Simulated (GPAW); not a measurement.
The system is Al2O3.

```
Al O
1.0
     2.88432    0.00000    0.00000
    -1.44216    2.49790    0.00000
     0.00000    0.00000    9.33675
Al O
2 3
Cartesian
  0.0000 0.0000 7.9363
  0.0000 0.0000 1.4004
  0.0000 1.6653 7.2610
  1.4422 0.8326 0.0000
  0.0000 1.6653 2.0757
```

Measurements of this composition are mostly on another form, of space group No. 167.

```yaml
Program: GPAW 26.7.0
Task: relaxation of cell and atoms
Functional: PBE
Dispersion: D3(BJ)
Potentials_or_basis: GPAW PAW data sets (gpaw-data 1.2.1)
Cutoff: 800 eV
Basis: pw
k_mesh: 8 × 8 × 3
Occupations: fermi-dirac, width 0.05 eV
Spin: no spin polarisation
```

At the start: pressure -0.3 GPa; volume 13.45 Å³/atom.

Problem. How do energy, volume and symmetry change on relaxing?

Solution. Over 23 steps the energy falls by 19.2 meV/atom and the volume is 10.45 Å³/atom (-22.3 %); space group P-6m2 (No. 187, to 0.05 Å).

Step by step:
```csv
step,energy change (eV),largest force (eV/Å),pressure (GPa),volume (Å³)
1,0.0000,0.2401,-0.29,67.27
2,-0.0018,0.0875,-0.47,67.25
3,-0.0023,0.0190,-0.55,67.22
4,-0.0024,0.0343,-0.51,67.18
5,-0.0028,0.0682,-0.19,66.94
6,-0.0028,0.0498,0.01,66.81
7,-0.0029,0.0208,0.13,66.73
8,-0.0030,0.0341,0.19,66.66
9,-0.0032,0.0635,0.23,66.51
10,-0.0037,0.1281,0.21,66.22
11,-0.0050,0.2107,0.03,65.53
12,-0.0076,0.2842,-0.41,64.17
13,-0.0140,0.3618,-1.03,61.59
14,-0.0260,0.3972,-1.43,59.13
15,-0.0447,0.3997,-1.64,56.81
16,-0.0653,0.3888,-1.61,54.57
17,-0.0774,0.3790,-1.25,52.43
18,-0.0800,0.3380,-1.19,51.99
19,-0.0878,0.1810,-1.23,51.91
20,-0.0949,0.1141,-0.79,52.19
21,-0.0956,0.0821,-0.39,52.24
22,-0.0959,0.0481,-0.06,52.27
23,-0.0959,0.0188,0.02,52.27
```

Final structure:
```
Al O
1.0
     2.87630    0.00000    0.00000
    -1.43815    2.49095    0.00000
     0.00000    0.00000    7.29602
Al O
2 3
Direct
  0.00000 0.00000 0.80908
  0.00000 0.00000 0.19092
  0.33333 0.66667 0.71481
  0.66667 0.33333 0.00000
  0.33333 0.66667 0.28519
```

Caveat: the real-space grid changes only in steps as the cell moves; the volume moved by over 15 % at a fixed basis, so the end points are rough.

Cost: the PBE+D3(BJ) cell relaxation behind this (5 atoms in its input) took 10 min of wall time on one thread of Arm Neoverse V1. The host was shared with other jobs.
